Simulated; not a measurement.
**SiOs: compression at zero temperature**

One table from this session's results is given with a row withheld; the runs are named, their logs left out.

Program: an electronic-structure code. Level of theory: DFT PBE, scalar-relativistic, plane waves, PAW. These are calculated values, not measurements.

## The starting structure

Symmetry: Pm-3m, No. 221, cubic system. Conventional cell: a = 2.938 Å, b = 2.938 Å, c = 2.938 Å, α = 90.00°, β = 90.00°, γ = 90.00°. Si (site symmetry m-3m) is surrounded by 8 Os at 2.54 Å. Os (site symmetry m-3m) is surrounded by 8 Si at 2.54 Å.

Structure file:

```
CELL_PARAMETERS angstrom
2.93779 0.00000 0.00000
0.00000 2.93779 0.00000
0.00000 0.00000 2.93779
ATOMIC_POSITIONS crystal
Si 0.50000 0.50000 0.50000
Os 0.00000 0.00000 0.00000
```

Source of the structure: the Materials Project (structure only).

Set-up of the first run:

(A quick probe on a coarse mesh, which set the mesh and smearing, is not shown.)

input.yaml

```yaml
crystal:
  lattice:
    - [2.937789, 0.0, 0.0]
    - [0.0, 2.937789, 0.0]
    - [0.0, 0.0, 2.937789]
  atoms:
    - { symbol: Si, position: [0.5, 0.5, 0.5] }
    - { symbol: Os, position: [0.0, 0.0, 0.0] }
basis:
  ecutwfc: 420
kpoints:
  mp_grid: { grid: [14, 14, 14] }
hamiltonian:
  xc: pbe
scf:
  occupations: { method: gaussian, width: 0.1 }
output:
  forces: true
  stress: true
  eigenvalues: true
relax:
  adjacent_minimum: "off"
  f_tol: 0.005
  max_steps: 80
  cell: { stress_tol: 0.05 }
```

Run with:

```
dft run input.yaml --threads 1 --pin off --max-ram 1331MiB --backend cpu --events-out ev --progress --plain --runs-dir out
```

Among the steps run: Relaxing cell and atoms; -2 GPa; Target pressure 2 GPa; 5 GPa; Target pressure 10 GPa; Target pressure 20 GPa; 40 GPa.

One table of the session follows, with a row left open; its other results are not shown here.

It belongs to the step «Volume, cell and gap against pressure». Lengths are those of the vectors of the cell that was run:

| P (GPa) | V (Å³/atom) | a (Å) | b (Å) | c (Å) | ΔH (eV/atom) |
| --- | --- | --- | --- | --- | --- |
| -2 | 13.04 | 2.966 | 2.966 | 2.966 | -0.162 |
| 0 | 12.95 | 2.959 | 2.959 | 2.959 | 0.000 |
| 2 | 12.86 | 2.952 | 2.952 | 2.952 | 0.161 |
| 5 | 12.73 | 2.942 | 2.942 | 2.942 | 0.401 |
| 10 | 12.54 | 2.927 | 2.927 | 2.927 | 0.795 |
| 20 | ? | ? | ? | ? | ? |
| 40 | 11.62 | 2.854 | 2.854 | 2.854 | 3.050 |

Q: Estimate the row for P (GPa) = 20 from the others.

Worked estimate for «V (Å³/atom)». A straight line through the neighbours (10, 12.54) and (40, 11.62) gives 12.54 + (11.62 − 12.54) × (20 − 10) / (40 − 10) = 12.23; a parabola fitted to 3 rows on both sides gives 12.19.

**Answer.** V (Å³/atom): 12.19; a (Å): 2.899; b (Å): 2.899; c (Å): 2.899; ΔH (eV/atom): 1.566. In «V (Å³/atom)» the line misses by +0.04 and the parabola by 0.00.

ΔH is E + PV over the energy at zero pressure; a, b and c are the vectors of the computed cell. 

Cost: 8 timed runs behind this (inputs of 2 atoms) needed 0.42 to 7.1 s of wall time each (median 5.5 s), on one thread (processor not recorded). For example: PBE single point, 0.42 s; PBE cell relaxation, 7.1 s. The times give a sense of scale, and aren't a controlled comparison. The program was a development build.
